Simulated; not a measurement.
# EuF2 under changes of volume

One of the cells (16.226 Å³/atom); the others are scaled copies at fixed shape and fractional positions:

```
Eu F
1.0
     0.00000    2.89800    2.89800
     2.89800    0.00000    2.89800
     2.89800    2.89800    0.00000
Eu F
1 2
Direct
  0.00000 0.00000 0.00000
  0.75000 0.75000 0.75000
  0.25000 0.25000 0.25000
```

```yaml
Program: an electronic-structure code
Functional: PBE
Potentials_or_basis: built-in PAW
Cutoff: "420 eV (not typed: the program's choice for these potentials)"
k_mesh: 8 × 8 × 8
Occupations: fermi-dirac, width 0.05 eV
Spin: collinear spin, ferromagnetic start
Starting_moments: "[7.0, 0.0, 0.0] μB"
```

```csv
volume (Å³/atom),energy over the lowest point (meV/atom),pressure (GPa)
15.252,?,?
15.577,25.54,6.6
15.901,14.14,4.7
16.226,6.31,3.1
16.550,1.69,1.5
16.875,0.00,0.2
17.199,0.90,-1.0
```

**Question.** What does the run at 15.252 Å³/atom give?

**Answer.** Energy over the lowest point 40.91 meV/atom; pressure 8.7 GPa.

Worked out: A Birch-Murnaghan fit of order 3 (a polynomial in V^(-2/3)) to the other rows has its minimum at 16.92 Å³/atom with B0 = V·E''(V) = 66 GPa and B' = 4.4. It gives 40.96 meV/atom at 15.252 Å³/atom, against the run's 40.91, and -dE/dV = 8.7 GPa, against 8.7.

Energies are extrapolated to zero smearing.

Caveats: a cell with one magnetic atom can't hold antiferromagnetic order, which such compounds often take; without U or exact exchange the f levels are misplaced, which can close gaps and shift moments and volumes.

Run times: 7 timed runs behind this (PBE single point; inputs of 3 atoms) needed 3.4 to 4.2 s of wall time each (median 3.6 s), on 2 threads of Arm Neoverse V1. Launch command: `dft run input.yaml --threads 2 --pin off --max-ram 5120MiB --backend cpu --events-out ev --progress --plain --runs-dir out`. The hosts were shared with other jobs. The program was a development build.
